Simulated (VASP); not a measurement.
Si2N2O (Sinoite), 10 atoms in the cell. Symmetry: Cmc2_1, No. 36, orthorhombic system. The conventional cell has a = 8.869 Å, b = 5.493 Å, c = 4.849 Å, α = 90.00°, β = 90.00°, γ = 90.00°. Around Si (site symmetry 1) lie 1 O at 1.65 Å and 3 N at 1.67 to 1.76 Å. O (site symmetry m) has 2 Si at 1.65 Å as nearest neighbours. N (site symmetry 1) is surrounded by 3 Si at 1.67 to 1.76 Å. 

* Program: VASP 6.6.1
* Task: single point
* Functional: PBE
* Potentials or basis: VASP PAW PBE potentials, release 64 (Si, O, N)
* Cutoff: 520 eV
* k mesh: 6 × 6 × 6
* Occupations: fermi-dirac, width 0.05 eV
* Spin: no spin polarisation
* Further INCAR settings: ALGO = Normal; EDIFF = 1e-07; NBANDS = 35

Potentials or basis: VASP PAW PBE potentials, release 64 (Si, O, N).

Command:

```bash
$ cat potpaw_PBE.64/Si/POTCAR potpaw_PBE.64/O/POTCAR potpaw_PBE.64/N/POTCAR > POTCAR
$ mpirun -np 1 vasp_std > vasp.out
```

Hardware: 1 thread of Intel(R) Xeon(R) Platinum 8488C (Sapphire Rapids) (shared host).

Q: How long does it take, and how much memory?

A: It took 4.1 min on 1 thread of Intel(R) Xeon(R) Platinum 8488C (Sapphire Rapids), on a shared host, peak memory 0.32 GiB. Counts: scf iterations 16, k points 52.
